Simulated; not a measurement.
CrCuSe2:

```
Se Cu Cr
1.0
     1.83800    1.06117    6.45667
    -1.83800    1.06117    6.45667
     0.00000   -2.12234    6.45667
Se Cu Cr
2 1 1
Direct
  0.26100 0.26100 0.26100
  0.73900 0.73900 0.73900
  0.85600 0.85600 0.85600
  0.00000 0.00000 0.00000
```

| Quantity | Value |
| --- | --- |
| Program | unnamed code |
| Task | single point |
| Functional | PBEsol |
| Potentials or basis | all-electron LAPW, scalar-relativistic |
| Cutoff | 380 eV (chosen from the basis error) |
| Basis error allowed | 0.001 eV/atom |
| k mesh | 9 × 9 × 9 |
| Occupations | fermi-dirac, width 0.05 eV |
| Spin | collinear spin, ferromagnetic start |
| Starting moments | [0.0, 0.0, 0.6, 3.0] μB |

On this cell: pressure -2.7 GPa; largest force 0.808 eV/Å; net moment 3.00 μB per cell; site moments Se -0.03, -0.08; Cu -0.00; Cr +2.80 μB; band gap on the k mesh 0.11 eV, indirect (least direct gap 0.46 eV).

The same run follows on a disturbed copy (atoms moved at random, drawn with an rms of 0.05 Å):

```
CELL_PARAMETERS angstrom
1.83800 1.06117 6.45667
-1.83800 1.06117 6.45667
0.00000 -2.12234 6.45667
ATOMIC_POSITIONS crystal
Se 0.25667 0.27193 0.26001
Se 0.72559 0.73959 0.74417
Cu 0.84443 0.84988 0.86730
Cr 0.99871 0.00412 0.99205
```

Question: What does the disturbed cell give?

Answer: The energy moves by +13.1 meV/atom; pressure -2.1 GPa; largest force 0.990 eV/Å; net moment 3.00 μB per cell; site moments Se -0.03, -0.07; Cu +0.01; Cr +2.77 μB; band gap on the k mesh 0.18 eV, indirect (least direct gap 0.47 eV).

Forces in eV/Å, atoms in the order of the input:
```
Se   0.097 -0.022 -0.985
Se   0.069  0.201 -0.491
Cu  -0.019  0.018  0.620
Cr  -0.147 -0.197  0.856
```

Stress tensor (GPa, compression positive):
```
-1.54 -0.02 -0.01
-0.02 -1.98  0.50
-0.01  0.50 -2.65
```

Caveats: an odd mesh through Γ misses points on the zone boundary, where band edges often lie; only a ferromagnetic start was run, and an antiferromagnetic order may lie lower in energy.

Cost: of two timed runs behind this (PBEsol single point; inputs of 4 atoms), the shorter took 2.7 min of wall time and the longer 13 min, on 4 threads of Arm Neoverse V1. Launch command: `dft run input.yaml --threads 4 --pin off --max-ram 12288MiB --backend cpu --events-out ev --progress --plain --runs-dir out`. The hosts were shared with other jobs. The program was a development build.
